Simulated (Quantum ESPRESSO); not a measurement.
# BN (P6_3/mmc): a volume series of phonon spectra, part 4 of 9

Aim: how the vibrations of BN shift with volume, and the expansion that follows.

Measurements to reproduce:
- volume expansion coefficient 39.6 1e-6/K near room temperature (given in “Anisotropic thermo-mechanical response of layered hexagonal boron nitride and black phosphorus: application as a simultaneous pressure and temperature sensor”, 2023, arxiv:2307.07533)

Quantum ESPRESSO 7.5; DFT LDA, scalar-relativistic, plane waves, GBRV ultrasoft pseudopotentials.

So far. Step 3 (Relaxation): After the last step pw.x solved the final cell once more on a basis chosen for it, which moves the energy without moving the atoms. Step 4 (Ground state at this cell): On a basis chosen for the relaxed cell the pressure is 0.035 GPa, small enough for phonons.

The database entry behind the starting cell differs from later determinations by our own check (about 0.3 % short, minor phase), so it need not match the best structure at ambient conditions.

**5. Born charges and dielectric tensor**

In a polar crystal the Born charges and ε∞ give the long-range dipole term that a finite supercell misses. They are those of this k-mesh and were not tested on a denser one; where the gap is small they converge slowly, and the LO modes with them.

Contents of ph.in:

```
phonons
&inputph
   prefix = 'x'
   outdir = './tmp'
   fildyn = 'x.dyn'
   tr2_ph = 1.0d-18
   epsil = .true.
/
0.000000000 0.000000000 0.000000000
```

Contents of scf.in:

```
&control
   calculation = 'scf'
   prefix = 'x'
   outdir = './tmp'
   pseudo_dir = './pseudo'
   tprnfor = .true.
   tstress = .true.
/
&system
   ibrav = 0
   nat = 4
   ntyp = 2
   ecutwfc = 45.0
   ecutrho = 270.0
   occupations = 'fixed'
   nbnd = 10
/
&electrons
   conv_thr = 1.0d-12
   mixing_beta = 0.7
   electron_maxstep = 100
/
ATOMIC_SPECIES
 B      10.8100  B.upf
 N      14.0070  N.upf
CELL_PARAMETERS angstrom
     2.491935285    0.000000000    0.000000000
    -1.245967642    2.158079261    0.000000000
     0.000000000    0.000000000    6.463890874
ATOMIC_POSITIONS crystal
 B      0.333333333   0.666666667   0.250000000
 B      0.666666667   0.333333333   0.750000000
 N      0.333333333   0.666666667   0.750000000
 N      0.666666667   0.333333333   0.250000000
K_POINTS automatic
 12 12 4 0 0 0
```

Command:

```bash
OMP_NUM_THREADS=1 mpirun -n 8 ph.x -nk 8 -in ph.in > ph.out
```

Log:

```text
[banner, memory and clock lines left out]
Program PHONON v.7.5

     ./tmp/x.save/

     IMPORTANT: XC functional enforced from input :
     Exchange-correlation= PZ
                           (   1   1   0   0   0   0   0)
     Any further DFT definition will be discarded
     Please, verify this is what you really want

     G-vector sticks info

     Reading collected, re-writing distributed wavefunctions in ./tmp/

     Number and degeneracy of irreps per q-point
       N         xq(1)         xq(2)         xq(3)   N irreps
       1   0.000000000   0.000000000   0.000000000       8
        1   1   2   2   1   1   2   2

     Calculation of q =    0.0000000   0.0000000   0.0000000

     phonons

     bravais-lattice index     =            0
     lattice parameter (alat)  =       4.7091  a.u.
     unit-cell volume          =     234.5820 (a.u.)^3
     number of atoms/cell      =            4
     number of atomic types    =            2
     kinetic-energy cut-off    =      45.0000  Ry
     charge density cut-off    =     270.0000  Ry
     convergence threshold     =      1.0E-18
     beta                      =       0.7000
     number of iterations used =            4
     Exchange-correlation= PZ
                           (   1   1   0   0   0   0   0)

     celldm(1)=    4.70908  celldm(2)=    0.00000  celldm(3)=    0.00000
     celldm(4)=    0.00000  celldm(5)=    0.00000  celldm(6)=    0.00000

     crystal axes: (cart. coord. in units of alat)
               a(1) = (  1.0000  0.0000  0.0000 )
               a(2) = ( -0.5000  0.8660  0.0000 )
               a(3) = (  0.0000  0.0000  2.5939 )

     reciprocal axes: (cart. coord. in units 2 pi/alat)
               b(1) = (  1.0000  0.5774 -0.0000 )
               b(2) = (  0.0000  1.1547  0.0000 )
               b(3) = (  0.0000 -0.0000  0.3855 )

     Atoms inside the unit cell:

     Cartesian axes

     site n.  atom      mass           positions (alat units)
        1  B      10.8100   tau(    1) = (   -0.00000    0.57735    0.64848  )
        2  B      10.8100   tau(    2) = (    0.50000    0.28868    1.94544  )
        3  N      14.0070   tau(    3) = (   -0.00000    0.57735    1.94544  )
        4  N      14.0070   tau(    4) = (    0.50000    0.28868    0.64848  )

     Computing dynamical matrix for
                    q = (   0.0000000   0.0000000   0.0000000 )

     25 Sym.Ops. (with q -> -q+G )

     G cutoff =  151.6615  (  17655 G-vectors)     FFT grid: ( 25, 25, 64)
     G cutoff =  101.1077  (   9491 G-vectors)  smooth grid: ( 24, 24, 54)
     number of k points=    57
                       cart. coord. in units 2pi/alat
        k(    1) = (   0.0000000   0.0000000   0.0000000), wk =   0.0034722
        k(    2) = (   0.0000000   0.0000000   0.0963791), wk =   0.0069444
        k(    3) = (   0.0000000   0.0000000  -0.1927581), wk =   0.0034722
        k(    4) = (   0.0000000   0.0962250   0.0000000), wk =   0.0208333
        k(    5) = (   0.0000000   0.0962250   0.0963791), wk =   0.0416667
        k(    6) = (   0.0000000   0.0962250  -0.1927581), wk =   0.0208333
        k(    7) = (   0.0000000   0.1924501   0.0000000), wk =   0.0208333
        k(    8) = (   0.0000000   0.1924501   0.0963791), wk =   0.0416667
        k(    9) = (   0.0000000   0.1924501  -0.1927581), wk =   0.0208333
        k(   10) = (   0.0000000   0.2886751   0.0000000), wk =   0.0208333
        k(   11) = (   0.0000000   0.2886751   0.0963791), wk =   0.0416667
        k(   12) = (   0.0000000   0.2886751  -0.1927581), wk =   0.0208333
        k(   13) = (   0.0000000   0.3849002   0.0000000), wk =   0.0208333
        k(   14) = (   0.0000000   0.3849002   0.0963791), wk =   0.0416667
        k(   15) = (   0.0000000   0.3849002  -0.1927581), wk =   0.0208333
        k(   16) = (   0.0000000   0.4811252   0.0000000), wk =   0.0208333
[...]
k(   50) = (   0.2500000   0.4330127   0.0963791), wk =   0.0416667
        k(   51) = (   0.2500000   0.4330127  -0.1927581), wk =   0.0208333
        k(   52) = (   0.2500000   0.5292377   0.0000000), wk =   0.0416667
        k(   53) = (   0.2500000   0.5292377   0.0963791), wk =   0.0833333
        k(   54) = (   0.2500000   0.5292377  -0.1927581), wk =   0.0416667
        k(   55) = (   0.3333333   0.5773503   0.0000000), wk =   0.0069444
        k(   56) = (   0.3333333   0.5773503   0.0963791), wk =   0.0138889
        k(   57) = (   0.3333333   0.5773503  -0.1927581), wk =   0.0069444

     PseudoPot. # 1 for B  read from file:
     ./pseudo/B.upf
     Pseudo is Ultrasoft + core correction, Zval =  3.0
     Using radial grid of  781 points,  4 beta functions with:
                l(1) =   0
                l(2) =   0
                l(3) =   1
                l(4) =   1
     Q(r) pseudized with  8 coefficients,  rinner =    1.100   1.100   1.100

     PseudoPot. # 2 for N  read from file:
     ./pseudo/N.upf
     Pseudo is Ultrasoft + core correction, Zval =  5.0
     Using radial grid of  729 points,  4 beta functions with:
                l(1) =   0
                l(2) =   0
                l(3) =   1
                l(4) =   1
     Q(r) pseudized with  8 coefficients,  rinner =    0.900   0.900   0.900

     Mode symmetry, D_6h(6/mmm) point group:

     Electric field:
     Dielectric constant
     Born effective charges as d Force / d E

     Atomic displacements:
     There are    8 irreducible representations

     Representation     1      1 modes -  To be done

     Representation     2      1 modes -  To be done

     Representation     3      2 modes -  To be done

     Representation     4      2 modes -  To be done

     Representation     5      1 modes -  To be done

     Representation     6      1 modes -  To be done

     Representation     7      2 modes -  To be done

     Representation     8      2 modes -  To be done

     Alpha used in Ewald sum =   2.7000

     Electric Fields Calculation

      thresh= 1.000E-02 alpha_mix =  0.700 |ddv_scf|^2 =  6.496E-07

      thresh= 8.060E-05 alpha_mix =  0.700 |ddv_scf|^2 =  2.386E-08

      thresh= 1.545E-05 alpha_mix =  0.700 |ddv_scf|^2 =  1.365E-10

      thresh= 1.168E-06 alpha_mix =  0.700 |ddv_scf|^2 =  4.396E-12

      thresh= 2.097E-07 alpha_mix =  0.700 |ddv_scf|^2 =  2.556E-14

      thresh= 1.599E-08 alpha_mix =  0.700 |ddv_scf|^2 =  4.959E-16

      thresh= 2.227E-09 alpha_mix =  0.700 |ddv_scf|^2 =  8.567E-19

     End of electric fields calculation

          Dielectric constant in cartesian axis

          (       4.914127154      -0.000000001       0.000000000 )
          (      -0.000000001       4.914127156      -0.000000000 )
          (       0.000000000       0.000000000       2.883101869 )

[...]
Ez  (       -0.00000       -0.00000       -0.82367 )
           atom    4  N     Mean Z*:       -2.08100
      Ex  (       -2.70967        0.00000        0.00000 )
      Ey  (        0.00000       -2.70967        0.00000 )
      Ez  (        0.00000       -0.00000       -0.82367 )

          Effective charges Sum: Mean:       -0.00532
             -0.00559        0.00000       -0.00000
              0.00000       -0.00559       -0.00000
              0.00000        0.00000       -0.00477

          Effective charges (d Force / dE) in cartesian axis with asr applied:
           atom    1  B     Mean Z*:        2.07967
      E*x (        2.70827       -0.00000       -0.00000 )
      E*y (       -0.00000        2.70827       -0.00000 )
      E*z (       -0.00000        0.00000        0.82247 )
           atom    2  B     Mean Z*:        2.07967
      E*x (        2.70827       -0.00000       -0.00000 )
      E*y (       -0.00000        2.70827       -0.00000 )
      E*z (        0.00000        0.00000        0.82247 )
           atom    3  N     Mean Z*:       -2.07967
      E*x (       -2.70827        0.00000        0.00000 )
      E*y (        0.00000       -2.70827        0.00000 )
      E*z (       -0.00000       -0.00000       -0.82247 )
           atom    4  N     Mean Z*:       -2.07967
      E*x (       -2.70827        0.00000        0.00000 )
      E*y (        0.00000       -2.70827        0.00000 )
      E*z (        0.00000       -0.00000       -0.82247 )

     Representation #   1 mode #   1

     Self-consistent Calculation

      thresh= 1.000E-02 alpha_mix =  0.700 |ddv_scf|^2 =  4.169E-05

      thresh= 6.457E-04 alpha_mix =  0.700 |ddv_scf|^2 =  4.849E-05

      thresh= 6.963E-04 alpha_mix =  0.700 |ddv_scf|^2 =  2.332E-09

      thresh= 4.829E-06 alpha_mix =  0.700 |ddv_scf|^2 =  4.124E-11

      thresh= 6.422E-07 alpha_mix =  0.700 |ddv_scf|^2 =  3.756E-13

      thresh= 6.128E-08 alpha_mix =  0.700 |ddv_scf|^2 =  9.695E-16

      thresh= 3.114E-09 alpha_mix =  0.700 |ddv_scf|^2 =  6.140E-18

      thresh= 2.478E-10 alpha_mix =  0.700 |ddv_scf|^2 =  1.117E-18

      thresh= 1.057E-10 alpha_mix =  0.700 |ddv_scf|^2 =  1.054E-21

     End of self-consistent calculation

     Convergence has been achieved

     Representation #   2 mode #   2

     Self-consistent Calculation

[...]
End of self-consistent calculation

     Convergence has been achieved

     Representation #   3 modes #   3   4

     Self-consistent Calculation

[...]
End of self-consistent calculation

     Convergence has been achieved

     Representation #   4 modes #   5   6

     Self-consistent Calculation

[...]
End of self-consistent calculation

     Convergence has been achieved

     Representation #   5 mode #   7

     Self-consistent Calculation

[...]
End of self-consistent calculation

     Convergence has been achieved

     Representation #   6 mode #   8

     Self-consistent Calculation

[...]
End of self-consistent calculation

     Convergence has been achieved

     Representation #   7 modes #   9  10

     Self-consistent Calculation

[...]
thresh= 2.399E-08 alpha_mix =  0.700 |ddv_scf|^2 =  6.292E-16

      thresh= 2.508E-09 alpha_mix =  0.700 |ddv_scf|^2 =  4.019E-19

     End of self-consistent calculation

     Convergence has been achieved

     Representation #   8 modes #  11  12

     Self-consistent Calculation

      thresh= 1.000E-02 alpha_mix =  0.700 |ddv_scf|^2 =  2.796E-08

      thresh= 1.672E-05 alpha_mix =  0.700 |ddv_scf|^2 =  1.095E-09

      thresh= 3.308E-06 alpha_mix =  0.700 |ddv_scf|^2 =  4.199E-11

      thresh= 6.480E-07 alpha_mix =  0.700 |ddv_scf|^2 =  1.301E-13

      thresh= 3.607E-08 alpha_mix =  0.700 |ddv_scf|^2 =  5.750E-16

      thresh= 2.398E-09 alpha_mix =  0.700 |ddv_scf|^2 =  9.145E-19

     End of self-consistent calculation

     Convergence has been achieved

     Number of q in the star =    1
     List of q in the star:
          1   0.000000000   0.000000000   0.000000000

          Dielectric constant in cartesian axis

          (       4.914127154      -0.000000001       0.000000000 )
          (      -0.000000001       4.914127156      -0.000000000 )
          (       0.000000000       0.000000000       2.883101869 )

          Effective charges (d Force / dE) in cartesian axis without acoustic sum rule applied (asr)

           atom    1  B     Mean Z*:        2.07834
      Ex  (        2.70687        0.00000       -0.00000 )
      Ey  (        0.00000        2.70687        0.00000 )
      Ez  (       -0.00000       -0.00000        0.82128 )
           atom    2  B     Mean Z*:        2.07834
      Ex  (        2.70687        0.00000       -0.00000 )
      Ey  (        0.00000        2.70687       -0.00000 )
      Ez  (        0.00000       -0.00000        0.82128 )
           atom    3  N     Mean Z*:       -2.08100
      Ex  (       -2.70967        0.00000        0.00000 )
      Ey  (        0.00000       -2.70967        0.00000 )
      Ez  (       -0.00000       -0.00000       -0.82367 )
           atom    4  N     Mean Z*:       -2.08100
      Ex  (       -2.70967        0.00000        0.00000 )
      Ey  (        0.00000       -2.70967        0.00000 )
      Ez  (        0.00000       -0.00000       -0.82367 )

          Effective charges Sum: Mean:       -0.00532
             -0.00559        0.00000       -0.00000
              0.00000       -0.00559       -0.00000
              0.00000        0.00000       -0.00477

          Effective charges (d Force / dE) in cartesian axis with asr applied:
           atom    1  B     Mean Z*:        2.07967
      E*x (        2.70827       -0.00000       -0.00000 )
      E*y (       -0.00000        2.70827       -0.00000 )
      E*z (       -0.00000        0.00000        0.82247 )
           atom    2  B     Mean Z*:        2.07967
      E*x (        2.70827       -0.00000       -0.00000 )
      E*y (       -0.00000        2.70827       -0.00000 )
      E*z (        0.00000        0.00000        0.82247 )
           atom    3  N     Mean Z*:       -2.07967
      E*x (       -2.70827        0.00000        0.00000 )
      E*y (        0.00000       -2.70827        0.00000 )
      E*z (       -0.00000       -0.00000       -0.82247 )
           atom    4  N     Mean Z*:       -2.07967
      E*x (       -2.70827        0.00000        0.00000 )
      E*y (        0.00000       -2.70827        0.00000 )
      E*z (        0.00000       -0.00000       -0.82247 )

     Diagonalizing the dynamical matrix

     q = (    0.000000000   0.000000000   0.000000000 )

 **************************************************************************
     freq (    1) =      -0.391943 [THz] =     -13.073823 [cm-1]
     freq (    2) =      -0.349435 [THz] =     -11.655886 [cm-1]
     freq (    3) =      -0.349435 [THz] =     -11.655886 [cm-1]
     freq (    4) =       1.502534 [THz] =      50.119148 [cm-1]
     freq (    5) =       1.502534 [THz] =      50.119148 [cm-1]
     freq (    6) =       3.481387 [THz] =     116.126556 [cm-1]
     freq (    7) =      22.438894 [THz] =     748.480931 [cm-1]
     freq (    8) =      24.273356 [THz] =     809.672002 [cm-1]
     freq (    9) =      41.530345 [THz] =    1385.303203 [cm-1]
     freq (   10) =      41.530345 [THz] =    1385.303203 [cm-1]
     freq (   11) =      41.531298 [THz] =    1385.334997 [cm-1]
     freq (   12) =      41.531298 [THz] =    1385.334997 [cm-1]
 **************************************************************************

     Mode symmetry, D_6h(6/mmm) point group:

     freq (   1-   1) =        -13.1  [cm-1]   --> A_2u            I
     freq (   2-   3) =        -11.7  [cm-1]   --> E_1u            I
     freq (   4-   5) =         50.1  [cm-1]   --> E_2g            R
     freq (   6-   6) =        116.1  [cm-1]   --> B_1g
     freq (   7-   7) =        748.5  [cm-1]   --> A_2u            I
     freq (   8-   8) =        809.7  [cm-1]   --> B_1g
     freq (   9-  10) =       1385.3  [cm-1]   --> E_2g            R
     freq (  11-  12) =       1385.3  [cm-1]   --> E_1u            I
```

The job ended after 53 s (8 MPI ranks of Arm Neoverse V1, shared host).

ε∞:

```
4.91 0.00 0.00
0.00 4.91 0.00
0.00 0.00 2.88
```

Born charge (rows field, columns displacement), before the sum rule (e), principal values of the symmetric part by kind of site:

```
atom  atoms with these values    low  middle   high   mean
  B1                        2   0.82    2.71   2.71   2.08
  N3                        2  -2.71   -2.71  -0.82  -2.08
```

In full for N3:

```
-2.71  0.00  0.00
 0.00 -2.71  0.00
 0.00  0.00 -0.82
```

The Born charges sum to zero within 0.0056 e; the rest is removed before use. Acoustic frequencies in this log differ from zero by the error of the sum rule, which ph.x does not impose.

(Continued in part 5 of 9.)

[Logs are printed without paths, hosts, clocks, repeated set-up lines and the standing remarks that a program may print on its own settings, such as how far it seeks lower states.]

[Hosts, paths, dates, database ids (printed as entryN), source tags and the programs' standing remarks are cut or masked in the printed files.]

[A step with changed settings may run another functional than the one named; its input shows which.]

[Of the runs on displaced cells, only some may be shown.]
